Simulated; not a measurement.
**AlN: a relaxation**

The task, for AlN: relax the bulk.

Method: DFT r2SCAN, scalar-relativistic, plane waves, PAW.

1 further run of the same task is left out (set aside as unsound or not needed).

**Experimental background.**

From a printed reference work, monograph, for a bulk crystal of AlN: lattice constant a 3.11197 ± 0.00002 Å.

“Self-assembly of well-separated AlN nanowires directly on sputtered metallic TiN films”, 2019, arxiv:1910.07391 quotes, for a bulk crystal of AlN: lattice constant c 4.9808 Å.

How close the calculation comes is told below.

### 1 The starting structure

It takes space group P6_3mc (No. 186, hexagonal). Conventional cell: a = 3.111 Å, b = 3.111 Å, c = 4.978 Å, α = 90.00°, β = 90.00°, γ = 120.00°. Al (site symmetry 3m) is surrounded by 4 N at 1.89 to 1.92 Å. N (site symmetry 3m) is surrounded by 4 Al at 1.89 to 1.92 Å.

As a file:

```xyz
4
Lattice="3.1110 0.0000 0.0000 -1.5555 2.6942 0.0000 0.0000 0.0000 4.9780" Properties=species:S:1:pos:R:3 pbc="T T T"
Al    0.0000    1.7961    0.0000
Al    1.5555    0.8981    2.4890
N     0.0000    1.7961    1.9165
N     1.5555    0.8981    4.4055
```

The structure comes from the Crystallography Open Database.

### 2 Quick check of gap, pressure and forces

input.yaml

```yaml
crystal:
  lattice:
    - [3.1110021516, 0.0, 0.0]
    - [-1.5555010758, 2.6942068945, 0.0]
    - [0.0, 0.0, 4.978]
  atoms:
    - { symbol: Al, position: [0.3333333333, 0.6666666667, 0.0] }
    - { symbol: Al, position: [0.6666666667, 0.3333333333, 0.5] }
    - { symbol: "N", position: [0.3333333333, 0.6666666667, 0.385] }
    - { symbol: "N", position: [0.6666666667, 0.3333333333, 0.885] }
basis:
  ecutwfc: 500
kpoints:
  mp_grid: { grid: [6, 6, 4] }
hamiltonian:
  xc: r2scan
scf:
  occupations: { method: gaussian, width: 0.1 }
output:
  forces: true
  stress: true
  eigenvalues: true
```

On the command line:

```sh
dft run input.yaml --threads 2 --pin off --max-ram 5120MiB --backend cpu --events-out ev --progress --plain --runs-dir out
```

Output:

```text
[... 35 lines left out ...]
SCF 1 converged in 7 iterations: F = -1856.966018 eV  dr2 = 1.59e-8
SCF converged after 7 iterations
Free energy (F): -1856.966018 eV
Harris-Foulkes:  -1856.966018 eV  (|F-HF|=8.45e-9)
Internal energy: -1856.966018 eV  (E = F + TS)
E sigma→0 (E₀):  -1856.966018 eV
Fermi energy:    9.361521 eV
--- Per-component energies (eV) ---
  E_band       = 22.796116
  E_kinetic    = 321.129024
  E_local      = -449.204484  (includes V_loc(G=0)·N_el)
  E_nonlocal   = 108.456845
  E_hartree    = 157.511778
  E_xc         = -197.750951
  E_vxc        = -238.395673  (∫ρ·V_xc dr)
  E_paw        = -1204.894234  (= ΣΔE_a)
  E_vpaw       = -47.013104  (= ΣTr[D̂ρ^β])
  E_aug_tail   = 0.000037  (compensation charges beyond the density's cutoff)
  E_vtau       = 12.802746  (kinetic-family band-sum trace: ∫τ·v_τ [+ j·A + Jᵃ·Aᵃ] dr)
  E_ewald      = -592.034687
  E_core_change = -0.179345  (= ΣΔE_core)
  E_smearing   = -0.000000  (= −TS)
  E_closure    = 0.000000  (closes the sum)
  Σ components = -1856.966018   (vs F -1856.966018, Δ=0.00e0)
--- Forces (eV/Å), atoms counted from 1 ---
  atom   1  Al     0.00000000    -0.00000000     0.19323065
  atom   2  Al     0.00000000     0.00000000     0.19323065
  atom   3  N     -0.00000000     0.00000000    -0.19305519
  atom   4  N      0.00000000    -0.00000000    -0.19305519
  max |Σ_I F_I| component: 3.51e-4 eV/Å
--- Stress (GPa, compression-positive) ---
       -0.088950       0.000000       0.000000
       -0.000000      -0.088950       0.000000
        0.000000       0.000000      -1.639496
  P = ⅓ Tr σ = -0.6058 GPa (-6.058 kbar)
--- Band table (eV; the first three rows and the last of 21) ---
  k-point 0: bands = ["-9.0652", "-6.9544", "0.8667", "5.9860", "5.9860", "6.6528", "6.6528", "6.9628", "11.7602", "14.4010", "18.5287", "18.9130"]
  k-point 1: bands = ["-8.8278", "-7.3697", "1.6648", "5.7427", "6.0788", "6.0788", "6.5502", "6.5502", "12.7436", "14.5047", "18.1683", "18.8717"]
  k-point 2: bands = ["-8.1796", "-8.1796", "3.5622", "3.5622", "6.3097", "6.3097", "6.3097", "6.3097", "14.1249", "14.1249", "18.2062", "18.2062"]
  k-point 20: bands = ["-6.5700", "-6.5700", "2.0360", "2.0360", "2.9766", "2.9766", "6.1199", "6.1199", "15.0672", "15.0672", "15.5019", "15.5019"]
```

Run time: 0.62 s. Hardware: 2 threads of AMD EPYC 9R45 (Zen 5), shared host; peak memory 0.45 GiB.

Read-out: pressure -0.6 GPa, largest force 0.19 eV/Å, gap on this mesh 4.80 eV. The gap decides the next run's mesh: 12×12×6 points and a smearing of 0.02 eV.

### 3 Relaxing cell and atoms

input.yaml: that of step 2 with these lines changed.

```diff
@@ -13,3 +13,3 @@
 kpoints:
-  mp_grid: { grid: [6, 6, 4] }
+  mp_grid: { grid: [12, 12, 6] }
 hamiltonian:
@@ -17,3 +17,3 @@
 scf:
-  occupations: { method: gaussian, width: 0.1 }
+  occupations: { method: gaussian, width: 0.02 }
 output:
@@ -22 +22,6 @@
   eigenvalues: true
+relax:
+  adjacent_minimum: "off"
+  f_tol: 0.005
+  max_steps: 80
+  cell: { stress_tol: 0.05 }
```

On the command line:

```sh
dft run input.yaml --threads 2 --pin off --max-ram 5120MiB --backend cpu --events-out ev --progress --plain --runs-dir out
```

Output:

```text
Warning: RAYON_NUM_THREADS=2 ignored (pool sized by the plan → 2); use --threads N
Engine: dft, x86_64-unknown-linux-gnu
Pseudopotentials: kind: paw
Pseudopotential: Al, paw, valence charge 3, recommended cutoff 500 eV (meta_gga), Al.paw
Pseudopotential: N, paw, valence charge 5, recommended cutoff 500 eV (meta_gga), N.paw
Functional definition: r2SCAN
  parameter k0 = 0.174
  parameter k1 = 0.065
  parameter a1 = 4.9479
  exchange = r2scan_x(k0 = k0, k1 = k1, a1 = a1)
  correlation = r2scan_c
Crystal: 4 atoms, lattice volume = 41.724 Å³
Basis set: ecut = 500 eV, 1087 PW (Γ), exchange–correlation on 96×96×160 points (64 copies of the dense FFT grid, shifted against one another)
Bands: 12, of which v1, the nominal top of the filled ones, is band 8 counted from 1 (7 counted from 0)
Symmetry: 12 space group operations
Space group: P63mc (ITA 186), of the structure as read, at distance tolerance 3.5e-5 Å
k-points: 76 of 864 (time reversal used)
Non-local potential: Al, projectors of the file, l = 0: 2, l = 1: 2, l = 2: 1
Non-local potential: N, projectors of the file, l = 0: 2, l = 1: 2, l = 2: 1
PAW form: soft (Blöchl's): semilocal exchange-correlation on the pseudo side does not see the compensation charge
PAW frozen core: Al, regenerated for the run's functional (the file was generated under x = pbe(κ = 0.804, μ = 0.2195149727645171), c = pbe(β = 0.06672455060314922))
PAW frozen core: N, regenerated for the run's functional (the file was generated under x = pbe(κ = 0.804, μ = 0.2195149727645171), c = pbe(β = 0.06672455060314922))
PAW one-centre angular grid: Al, 302 points (default); XC on 160 Gauss nodes
PAW one-centre angular grid: N, 302 points (default); XC on 160 Gauss nodes
Initial density: superposition of atomic densities (neutral atoms: chi_scale 0, normalization atom), corrected by the library's trained network
Initial wavefunctions: pseudopotential atomic-orbital guess
Functional: x = r2scan, c = r2scan; τ floored in thin density (d = 2e-4 eV/Å³)
SCF iter   1: F=—  HF=-1856.825401 eV  |F-HF|=—  |Δ(HF+E_count)|=         —  Δρ=6.55e-3  dr2=1.76e-2  dr2_τ=3.12e-1  ethr=1.77e-3  ⟨swp⟩=6.2  Hψ=6247  notcnv=0
preconditioner: auto → none  [insulator: Δε(μ)=4.700 eV  Ē_g=14.213 eV  σ=0.020 eV  W_gap=1.00  n_scr=2 (ndim 8)  ℏωp=23.0 eV  f_vac=0.000  D(μ)=0.00/eV (n_scr^D=0)  ε∞_Penn≈3.6]
SCF iter   2: F=—  HF=-1856.967392 eV  |F-HF|=—  |Δ(HF+E_count)|=   1.42e-1  Δρ=4.51e-3  dr2=3.82e-3  dr2_τ=2.94e-4  ethr=1.10e-4  ⟨swp⟩=3.0  Hψ=2716  notcnv=0
SCF iter   3: F=—  HF=-1856.967068 eV  |F-HF|=—  |Δ(HF+E_count)|=   3.24e-4  Δρ=6.75e-4  dr2=1.40e-4  dr2_τ=5.88e-5  ethr=2.39e-5  ⟨swp⟩=2.0  Hψ=1216  notcnv=0
SCF iter   4: F=—  HF=-1856.967055 eV  |F-HF|=—  |Δ(HF+E_count)|=   1.27e-5  Δρ=1.89e-4  dr2=1.57e-5  dr2_τ=9.19e-7  ethr=8.76e-7  ⟨swp⟩=2.1  Hψ=1434  notcnv=0
SCF iter   5: F=—  HF=-1856.967049 eV  |F-HF|=—  |Δ(HF+E_count)|=   5.77e-6  Δρ=4.54e-5  dr2=1.01e-6  dr2_τ=1.04e-7  ethr=9.80e-8  ⟨swp⟩=2.0  Hψ=1486  notcnv=0
SCF iter   6: F=—  HF=-1856.967049 eV  |F-HF|=—  |Δ(HF+E_count)|=   2.89e-8  Δρ=2.13e-5  dr2=2.25e-7  dr2_τ=4.30e-9  ethr=6.25e-10  ⟨swp⟩=5.1  Hψ=4630  notcnv=0
SCF iter   7: F=-1856.967049 eV  HF=-1856.967049 eV  |F-HF|=9.18e-9  |Δ(HF+E_count)|=   2.21e-8  Δρ=5.92e-6  dr2=1.72e-8  dr2_τ=3.90e-10  ethr=6.25e-10  ⟨swp⟩=4.0  Hψ=2909  notcnv=0
SCF 1 converged in 7 iterations: F = -1856.967049 eV  dr2 = 1.72e-8
relax step   1: F+E_penalty+E_count = -1856.96704926 eV  Δ(F+E_penalty+E_count) = +0.000e0 eV  max|allowed force component| = 1.940e-1 eV/Å  Δτ_max = 0.0000 Å  P = -0.603 GPa  Ω = 41.724 Å³  (7 SCF iters, dr2 threshold 1.00e-7 eV, accepted)
Crystal: 4 atoms, lattice volume = 41.665 Å³
Initial density: handed on by an earlier stage of this run
Initial wavefunctions: those handed on with the density
iter 1 solved again at ethr=7.61e-7 eV; its pass at ethr=3.10e-3 eV (dr2=1.22e-4 eV) is discarded
SCF iter   1: F=—  HF=-1856.968764 eV  |F-HF|=—  |Δ(HF+E_count)|=         —  Δρ=5.21e-4  dr2=1.29e-4  dr2_τ=3.91e-4  ethr=7.61e-7  ⟨swp⟩=2.7  Hψ=6098  notcnv=0
preconditioner: auto → none  [insulator: Δε(μ)=4.834 eV  Ē_g=14.175 eV  σ=0.020 eV  W_gap=1.00  n_scr=2 (ndim 8)  ℏωp=23.0 eV  f_vac=0.000  D(μ)=0.00/eV (n_scr^D=0)  ε∞_Penn≈3.6]
SCF iter   2: F=—  HF=-1856.968736 eV  |F-HF|=—  |Δ(HF+E_count)|=   2.79e-5  Δρ=2.07e-4  dr2=1.40e-5  dr2_τ=2.44e-6  ethr=7.61e-7  ⟨swp⟩=2.0  Hψ=1393  notcnv=0
SCF iter   3: F=—  HF=-1856.968735 eV  |F-HF|=—  |Δ(HF+E_count)|=   5.87e-7  Δρ=8.54e-5  dr2=2.31e-6  dr2_τ=4.74e-7  ethr=8.77e-8  ⟨swp⟩=2.2  Hψ=1388  notcnv=0
SCF iter   4: F=-1856.968736 eV  HF=-1856.968736 eV  |F-HF|=3.54e-8  |Δ(HF+E_count)|=   1.39e-7  Δρ=2.71e-5  dr2=1.29e-7  dr2_τ=8.13e-9  ethr=2.50e-9  ⟨swp⟩=5.1  Hψ=4400  notcnv=0
SCF 2 converged in 4 iterations: F = -1856.968736 eV  dr2 = 1.29e-7
relax step   2: F+E_penalty+E_count = -1856.96873556 eV  Δ(F+E_penalty+E_count) = -1.686e-3 eV  max|allowed force component| = 1.422e-1 eV/Å  Δτ_max = 0.0028 Å  P = -0.282 GPa  Ω = 41.665 Å³  energy of the carried Pulay correction = +1.408e-5 eV  (4 SCF iters, dr2 threshold 4.00e-7 eV, accepted)
Crystal: 4 atoms, lattice volume = 41.664 Å³
iter 1 solved again at ethr=4.57e-6 eV; its pass at ethr=3.10e-3 eV (dr2=7.31e-4 eV) is discarded
SCF iter   1: F=—  HF=-1856.970447 eV  |F-HF|=—  |Δ(HF+E_count)|=         —  Δρ=1.43e-3  dr2=8.26e-4  dr2_τ=2.15e-3  ethr=4.57e-6  ⟨swp⟩=1.7  Hψ=6121  notcnv=0
preconditioner: auto → none  [insulator: Δε(μ)=4.872 eV  Ē_g=14.170 eV  σ=0.020 eV  W_gap=1.00  n_scr=2 (ndim 8)  ℏωp=23.0 eV  f_vac=0.000  D(μ)=0.00/eV (n_scr^D=0)  ε∞_Penn≈3.6]
SCF iter   2: F=—  HF=-1856.970179 eV  |F-HF|=—  |Δ(HF+E_count)|=   2.68e-4  Δρ=5.41e-4  dr2=9.53e-5  dr2_τ=3.41e-6  ethr=4.57e-6  ⟨swp⟩=2.6  Hψ=1549  notcnv=0
SCF iter   3: F=—  HF=-1856.970161 eV  |F-HF|=—  |Δ(HF+E_count)|=   1.80e-5  Δρ=1.05e-4  dr2=1.69e-6  dr2_τ=8.75e-8  ethr=5.96e-7  ⟨swp⟩=2.9  Hψ=1501  notcnv=0
SCF iter   4: F=-1856.970162 eV  HF=-1856.970162 eV  |F-HF|=1.89e-7  |Δ(HF+E_count)|=   9.38e-7  Δρ=2.70e-5  dr2=2.75e-7  dr2_τ=3.78e-8  ethr=2.50e-9  ⟨swp⟩=5.1  Hψ=4397  notcnv=0
SCF 3 converged in 4 iterations: F = -1856.970162 eV  dr2 = 2.75e-7
relax step   3: F+E_penalty+E_count = -1856.97016185 eV  Δ(F+E_penalty+E_count) = -1.426e-3 eV  max|allowed force component| = 3.771e-2 eV/Å  Δτ_max = 0.0063 Å  P = -0.265 GPa  Ω = 41.664 Å³  energy of the carried Pulay correction = +1.428e-5 eV  (4 SCF iters, dr2 threshold 4.00e-7 eV, accepted)
Crystal: 4 atoms, lattice volume = 41.611 Å³
iter 1 solved again at ethr=4.15e-7 eV; its pass at ethr=3.10e-3 eV (dr2=6.64e-5 eV) is discarded
SCF iter   1: F=—  HF=-1856.970427 eV  |F-HF|=—  |Δ(HF+E_count)|=         —  Δρ=4.43e-4  dr2=7.56e-5  dr2_τ=6.03e-5  ethr=4.15e-7  ⟨swp⟩=2.4  Hψ=6151  notcnv=0
preconditioner: auto → none  [insulator: Δε(μ)=4.880 eV  Ē_g=14.183 eV  σ=0.020 eV  W_gap=1.00  n_scr=2 (ndim 8)  ℏωp=23.0 eV  f_vac=0.000  D(μ)=0.00/eV (n_scr^D=0)  ε∞_Penn≈3.6]
SCF iter   2: F=—  HF=-1856.970417 eV  |F-HF|=—  |Δ(HF+E_count)|=   9.92e-6  Δρ=1.70e-4  dr2=7.34e-6  dr2_τ=1.36e-6  ethr=4.15e-7  ⟨swp⟩=2.0  Hψ=1413  notcnv=0
SCF iter   3: F=—  HF=-1856.970416 eV  |F-HF|=—  |Δ(HF+E_count)|=   1.49e-6  Δρ=5.69e-5  dr2=1.10e-6  dr2_τ=2.45e-7  ethr=4.59e-8  ⟨swp⟩=2.3  Hψ=1396  notcnv=0
SCF iter   4: F=-1856.970416 eV  HF=-1856.970416 eV  |F-HF|=1.26e-9  |Δ(HF+E_count)|=   1.82e-7  Δρ=1.23e-5  dr2=2.71e-8  dr2_τ=2.99e-9  ethr=2.50e-9  ⟨swp⟩=5.0  Hψ=4381  notcnv=0
SCF 4 converged in 4 iterations: F = -1856.970416 eV  dr2 = 2.71e-8
relax step   4: F+E_penalty+E_count = -1856.97041570 eV  Δ(F+E_penalty+E_count) = -2.539e-4 eV  max|allowed force component| = 1.087e-4 eV/Å  Δτ_max = 0.0007 Å  P = +0.014 GPa  Ω = 41.611 Å³  energy of the carried Pulay correction = +2.709e-5 eV  (4 SCF iters, dr2 threshold 4.00e-7 eV, accepted)
Initial wavefunctions: pseudopotential atomic-orbital guess (no wavefunctions were taken with the density)
iter 1 solved again at ethr=5.32e-9 eV; its pass at ethr=3.10e-3 eV (dr2=8.51e-7 eV) is discarded
SCF iter   1: F=—  HF=-1856.970383 eV  |F-HF|=—  |Δ(HF+E_count)|=         —  Δρ=1.29e-5  dr2=2.66e-8  dr2_τ=6.82e-9  ethr=5.32e-9  ⟨swp⟩=3.5  Hψ=9114  notcnv=0
preconditioner: auto → none  [insulator: Δε(μ)=4.880 eV  Ē_g=14.181 eV  σ=0.020 eV  W_gap=1.00  n_scr=2 (ndim 8)  ℏωp=23.0 eV  f_vac=0.000  D(μ)=0.00/eV (n_scr^D=0)  ε∞_Penn≈3.6]
SCF iter   2: F=—  HF=-1856.970383 eV  |F-HF|=—  |Δ(HF+E_count)|=   9.97e-9  Δρ=5.10e-6  dr2=3.97e-9  dr2_τ=5.31e-10  ethr=1.66e-10  ⟨swp⟩=2.2  Hψ=1352  notcnv=0
SCF iter   3: F=—  HF=-1856.970383 eV  |F-HF|=—  |Δ(HF+E_count)|=   4.92e-9  Δρ=2.50e-6  dr2=1.37e-9  dr2_τ=4.39e-10  ethr=2.48e-11  ⟨swp⟩=2.0  Hψ=1503  notcnv=0
SCF iter   4: F=-1856.970383 eV  HF=-1856.970383 eV  |F-HF|=1.16e-11  |Δ(HF+E_count)|=  2.33e-10  Δρ=2.71e-7  dr2=1.34e-11  dr2_τ=1.56e-12  ethr=1.00e-12  ⟨swp⟩=3.1  Hψ=3884  notcnv=0
SCF 5 converged in 4 iterations: F = -1856.970383 eV  dr2 = 1.34e-11
relax step   5: F+E_penalty+E_count = -1856.97038342 eV  Δ(F+E_penalty+E_count) = +3.228e-5 eV  max|allowed force component| = 3.293e-5 eV/Å  Δτ_max = 0.0000 Å  P = +0.014 GPa  Ω = 41.611 Å³  stress off target by 1.44e-2 GPa  SCF on the basis re-selected at this cell (its energy is not comparable with the rows above)  (4 SCF iters)
basis re-selected at this cell: Δ(F+E_penalty+E_count) = +3.228e-5 eV, ΔP = +0.000 GPa vs the last step (what re-selecting the basis moved, of the pressure what is left beyond the Pulay correction that the steps carried, after the strain that the cell walked since its last selection, with what the two solves' SCF thresholds leave and, on support functions, any second-order correction that the steps lacked; it is no measure of the basis error at this ecutwfc). This SCF's stress stands 1.44e-2 GPa from its target on what of the cell is left free (relax.cell.stress_tol is 5.00e-2 GPa) and its largest allowed force component is 3.29e-5 eV/Å (relax.f_tol is 5.00e-3 eV/Å): within both
SCF converged after 4 iterations
Free energy (F): -1856.970383 eV
Harris-Foulkes:  -1856.970383 eV  (|F-HF|=1.16e-11)
Internal energy: -1856.970383 eV  (E = F + TS)
E sigma→0 (E₀):  -1856.970383 eV
Fermi energy:    9.369469 eV
--- Per-component energies (eV) ---
  E_band       = 23.153901
  E_kinetic    = 321.371885
  E_local      = -448.691063  (includes V_loc(G=0)·N_el)
  E_nonlocal   = 108.523682
  E_hartree    = 157.348215
  E_xc         = -197.825897
  E_vxc        = -238.491062  (∫ρ·V_xc dr)
  E_paw        = -1204.936567  (= ΣΔE_a)
  E_vpaw       = -47.059070  (= ΣTr[D̂ρ^β])
  E_aug_tail   = 0.000038  (compensation charges beyond the density's cutoff)
  E_vtau       = 12.803098  (kinetic-family band-sum trace: ∫τ·v_τ [+ j·A + Jᵃ·Aᵃ] dr)
  E_ewald      = -592.581331
  E_core_change = -0.179345  (= ΣΔE_core)
  E_smearing   = -0.000000  (= −TS)
  E_closure    = -0.000000  (closes the sum)
  Σ components = -1856.970383   (vs F -1856.970383, Δ=0.00e0)
--- Forces (eV/Å), atoms counted from 1 ---
  atom   1  Al     0.00000000    -0.00000000     0.00012712
  atom   2  Al     0.00000000     0.00000000     0.00012712
  atom   3  N      0.00000000     0.00000000     0.00006125
  atom   4  N      0.00000000    -0.00000000     0.00006125
  max |Σ_I F_I| component: 3.77e-4 eV/Å
--- Stress (GPa, compression-positive) ---
        0.014413       0.000000      -0.000000
        0.000000       0.014413       0.000000
       -0.000000       0.000000       0.012992
  P = ⅓ Tr σ = 0.0139 GPa (0.139 kbar)
--- Band table (eV; the first three rows and the last of 76) ---
  k-point 0: bands = ["-9.0527", "-6.9383", "0.8603", "6.0435", "6.0435", "6.7060", "6.7060", "6.9294", "11.8095", "14.4565", "18.5304", "18.9821"]
  k-point 1: bands = ["-8.9459", "-7.1367", "1.2294", "6.0855", "6.0855", "6.3318", "6.6592", "6.6592", "12.3035", "14.5155", "18.3468", "18.9427"]
  k-point 2: bands = ["-8.6371", "-7.6155", "2.2092", "5.0228", "6.2020", "6.2020", "6.5332", "6.5332", "13.2905", "14.5431", "18.0621", "18.9861"]
  k-point 75: bands = ["-6.5475", "-6.5475", "2.0603", "2.0603", "3.0083", "3.0083", "6.1159", "6.1159", "15.0795", "15.0795", "15.5732", "15.5732"]
--- Relaxed structure (4 steps of the walk, 4 accepted, 1 SCFs on fresh bases) ---
  F+E_penalty+E_count = -1856.97038342 eV   max|allowed force component| = 3.293e-5 eV/Å   (the final SCF, on the basis selected at the relaxed cell)
  cell:  # Å, volume = 41.6112 Å³
    - [3.106665337955242, 0.0, -5.758254116631679e-35]
    - [-1.553332668977621, 2.6904511037258083, 2.8791270583158395e-35]
    - [-9.213940587576511e-35, 0.0, 4.9784048453671605]
  atoms:
    - { symbol: Al, position: [0.3333333333333333, 0.6666666666666666, 0.0016929024344427529] }
    - { symbol: Al, position: [0.6666666666666665, 0.3333333333333333, 0.5016929024344428] }
    - { symbol: N, position: [0.3333333333333333, 0.6666666666666666, 0.3833070975655572] }
    - { symbol: N, position: [0.6666666666666665, 0.3333333333333333, 0.8833070975655573] }
```

Run time: 6 s. Hardware: 2 threads of AMD EPYC 9R45 (Zen 5), shared host; peak memory 0.53 GiB.

Step by step:

| step | E - E(step 1) (eV/cell) | largest force component (eV/Å) | pressure (GPa) | volume (Å³) |
| --- | --- | --- | --- | --- |
| 1 | 0.0000 | 0.1940 | -0.60 | 41.72 |
| 2 | -0.0017 | 0.1422 | -0.28 | 41.67 |
| 3 | -0.0031 | 0.0377 | -0.27 | 41.66 |
| 4 | -0.0034 | 0.0001 | 0.01 | 41.61 |
| 5 | -0.0033 | 0.0000 | 0.01 | 41.61 |

Step 1 is the start. Step 5 repeats the geometry before it on a plane-wave basis chosen anew for that cell, so its energy need not be comparable with the rows above.

|  | before | after | change |
| --- | --- | --- | --- |
| a (Å) | 3.111 | 3.107 | -0.1 % |
| b (Å) | 3.111 | 3.107 | -0.1 % |
| c (Å) | 4.978 | 4.978 | 0.0 % |
| volume (Å³/atom) | 10.43 | 10.40 | -0.3 % |
| shortest distance (Å) | 1.885 | 1.888 | +0.1 % |
| space group (0.01 Å) | P6_3mc | P6_3mc | same |

The run keeps the 12 symmetry operations of the start, so it could not have lowered the symmetry.

### 4 Outcome

| quantity | value |
| --- | --- |
| bulk: relaxed cell | a = 3.107 Å, b = 3.107 Å, c = 4.978 Å, α = 90.00°, β = 90.00°, γ = 120.00° |
| bulk: space group (0.01 Å) | P6_3mc (No. 186) |
| bulk: volume | 10.40 Å³/atom |
| bulk: formation energy (elements from runs with the same settings, not shown) | -1.63 eV/atom |

The bulk's volume hardly moved (-0.3 %). A measured lattice constant a of AlN is 3.11197 Å (a printed reference work, monograph); the calculated 3.107 Å misses it by -0.2 %. A measured lattice constant c of AlN is 4.9808 Å (quoted in “Self-assembly of well-separated AlN nanowires directly on sputtered metallic TiN films”, 2019, arxiv:1910.07391); the calculated 4.978 Å misses it by 0.0 %. That is the cell relaxed with r2SCAN, without thermal expansion or zero-point motion.
